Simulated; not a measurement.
# Li₄H₆Os: field gradients at two levels of theory

Cell: a computed structure from the Materials Project (it need not be an observed phase).

Space group R-3c:H (No. 167); a = 8.1917, c = 10.0894 Å, γ = 120.00°.

```
site  Wyckoff  site symmetry       x       y       z
 Li1       6a             32  0.0000  0.0000  0.2500
 Li3      18e             .2  0.0748  0.7415  0.5833
   H      36f              1  0.1414  0.1904  0.4015
  Os       6b            -3.  0.0000  0.0000  0.5000
```

One atom of each set is listed; the run and its k-mesh use a cell of 22 atoms with edges of 5.80, 5.80, 5.80 Å.

First run. Computed with an electronic-structure code: DFT, PBE, plane waves and PAW, scalar-relativistic, 420 eV cutoff, Γ-centred 5×5×5 k-points, Fermi–Dirac smearing 0.05 eV.

```csv
site,V_zz (10²¹ V/m²),η
Li1,-0.39,0.00
Li3,-0.34,0.13
H,1.06,0.05
Os,2.54,0.00
```

Second run. The same atoms and settings, except that the functional is r2SCAN and the cutoff is 500 eV.

Q: Given the first result, estimate the second.

A: 

```json
{"site": "Li1", "V_zz": "-0.37", "η": "0.00", "change of V_zz": "+0.02"}
{"site": "Li3", "V_zz": "-0.34", "η": "0.15", "change of V_zz": "0.00"}
{"site": "H", "V_zz": "1.05", "η": "0.05", "change of V_zz": "-0.01"}
{"site": "Os", "V_zz": "2.66", "η": "0.00", "change of V_zz": "+0.12"}
```

The largest change of V_zz is on Os, from 2.54 to 2.66. In per cent, |V_zz| changes by -1 on H, +5 on Os (all sites that start above 0.5).

Spin–orbit coupling is left out, which by the program's warning shifts gradients at and beside heavy atoms such as Os by some per cent, and by up to a factor of two. With these PAW files V_zz is typically within 2 to 3 % of all-electron values, but misses above 10 % occur on Li.

Of two timed runs behind this (inputs of 22 atoms), the shorter took 15 s of wall time and the longer 32 s, on one thread of Arm Neoverse V2. Launch command: `dft run input.yaml --threads 1 --pin off --max-ram 2560MiB --backend cpu --events-out ev --progress --plain --runs-dir out`. The hosts were shared with other jobs. The program was a development build.
